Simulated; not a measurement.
The system is TiPd.

```
CELL_PARAMETERS angstrom
3.18000 0.00000 0.00000
0.00000 3.18000 0.00000
0.00000 0.00000 3.18000
ATOMIC_POSITIONS crystal
Pd 0.00000 0.00000 0.00000
Ti 0.50000 0.50000 0.50000
```

- Program: an electronic-structure code
- Task: relaxation of cell and atoms
- Functional: PBEsol
- Dispersion: D4
- Potentials or basis: all-electron LAPW, scalar-relativistic
- Basis error allowed: 0.001 eV/atom
- k mesh: 8 × 8 × 8
- Occupations: fermi-dirac, width 0.05 eV
- Spin: no spin polarisation

At the start: volume 16.08 Å³/atom.

Problem. Where does the relaxation end?

Solution. Over 5 steps the energy falls by 24.6 meV/atom and the volume is 15.21 Å³/atom (-5.4 %); space group Pm-3m (No. 221, to 0.05 Å).

Step by step:
```
step  energy change (eV)  largest force (eV/Å)  volume (Å³)
   1              0.0000                0.0000        32.16
   2             -0.0487                0.0000        30.60
   3             -0.0492                0.0000        30.40
   4             -0.0492                0.0000        30.42
   5             -0.0492                0.0000        30.42
```

Final structure:
```yaml
crystal:
  lattice:
    - [3.12157, 0.00000, 0.00000]
    - [0.00000, 3.12157, 0.00000]
    - [0.00000, 0.00000, 3.12157]
  atoms:
    - { symbol: Pd, position: [0.00000, 0.00000, 0.00000] }
    - { symbol: Ti, position: [0.50000, 0.50000, 0.50000] }
```

Timing: the PBEsol+D4 cell relaxation behind this (2 atoms in its input) took 25 s of wall time on one thread of Intel Xeon Platinum 8488C (Sapphire Rapids), with a peak memory of 0.38 GiB. Launch command: `dft run input.yaml --threads 1 --pin off --max-ram 3072MiB --backend cpu --events-out ev --progress --plain --runs-dir out`. The host was shared, so the time is rough. The program was a development build.
